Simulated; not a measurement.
## Perturbing Mo₂N

Base: a COD entry, its atoms then relaxed with PBE in this cell.

```
Mo N
1.0
    -2.10000    2.10000    4.00000
     2.10000   -2.10000    4.00000
     2.10000    2.10000   -4.00000
Mo N
4 2
Direct
  0.26103 0.26103 0.00000
  0.01103 0.51103 0.50000
  0.48897 0.98897 0.50000
  0.73897 0.73897 0.00000
  0.00000 0.00000 0.00000
  0.75000 0.25000 0.50000
```

Atoms are numbered from 1 in the order listed; like atoms form one site, named after its first atom.

The numbers come from a DFT calculation (PBE, plane waves and PAW, scalar-relativistic, 420 eV cutoff, Γ-centred 16×16×16 k-points, Fermi–Dirac smearing 0.05 eV).

Problem. Variant: z stretched by 2 %, ions relaxed. What happens to the gradients (10²¹ V/m²)?

Solution. 

| site | atoms | V_zz base | η base | V_zz variant | η variant |
| --- | --- | --- | --- | --- | --- |
| Mo | 1, 2, 3, 4 | -4.57 | 0.38 | -4.36 | 0.83 |
| N | 5, 6 | 1.34 | 0.00 | 1.61 | 0.00 |

The largest change of V_zz is on N, from 1.34 to 1.61. The whole tensor moves most on Mo, by 1.05 along its most changed direction. In per cent, |V_zz| changes by -5 on Mo (all sites that start above 2). Where |V_zz| stays above 0.1, η moves most on Mo, from 0.38 to 0.83.

The run finds no gap above 0.1 eV (a metal, or nearly one), so the gradients can move by 10 % or more with the k-mesh. Without spin–orbit coupling (the program notes it for Mo) the gradients can shift by some per cent, and by up to a factor of two, as the program warns.
For the base: At this cell the PBE pressure is 9 GPa, so with PBE the cell would grow if it were relaxed.

Run times: two timed runs behind this (inputs of 6 atoms) took 1.9 min of wall time each, on one thread of Intel Xeon 6975P-C (Granite Rapids). Launch command: `dft run input.yaml --threads 1 --pin off --max-ram 3072MiB --backend cpu --events-out ev --progress --plain --runs-dir out`. The hosts were shared with other jobs. The program was a development build.
